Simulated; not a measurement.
## Ga2P3H3O9: Ga-71 nuclear quadrupole resonance

Cell: an entry of the Crystallography Open Database (COD) whose atoms were relaxed with PBE, the cell held.

Space group P6_3/m (No. 176); a = 7.9138, c = 7.2406 Å, γ = 120.00°.

| site | Wyckoff | site symmetry | x | y | z |
| --- | --- | --- | --- | --- | --- |
| Ga | 4f | 3.. | 0.3333 | 0.6667 | 0.9515 |
| H | 6h | m.. | 0.1804 | 0.1487 | 0.2500 |
| P | 6h | m.. | 0.0478 | 0.6961 | 0.2500 |
| O17 | 12i | 1 | 0.1672 | 0.7422 | 0.0725 |
| O29 | 6h | m.. | 0.8743 | 0.4809 | 0.2500 |

One atom of each set is listed.

Level of theory: DFT, PBE, plane waves and PAW, scalar-relativistic, 420 eV cutoff, Γ-centred 3×3×3 k-points, Fermi–Dirac smearing 0.02 eV.

Ga-71: I = 3/2, Q = 107.0 mb (year-2017 value). Static lattice, zero field.

Question: At which frequencies do the Ga-71 NQR lines lie?

Answer: For I = 3/2 there is one line, ν = (|C_Q|/2)(1 + η²/3)^½.

| site | atoms | V_zz (10²¹ V/m²) | C_Q (MHz) | η | line frequencies (MHz) |
| --- | --- | --- | --- | --- | --- |
| Ga | 4 | 1.45 | 3.75 | 0.00 | 1.87 |

Question: And for ⁶⁹Ga (I = 3/2, Q = 171.0 mb) on Ga?

Answer: C_Q scales with Q to 5.99 MHz, with lines at 3.00 MHz.

An axis of threefold or higher order runs through Ga, so V_zz lies along it and η is zero.

The entry's hydrogen positions were far off; the other atoms hardly move on relaxation.

The run behind this (34 atoms in its input) took 3.2 min (wall time) on one thread of Intel Xeon Platinum 8259CL (Skylake/Cascade Lake). Command: `dft run input.yaml --threads 1 --pin off --max-ram 3072MiB --backend cpu --events-out ev --progress --plain --runs-dir out`. The host was shared with other jobs. The program was a development build.
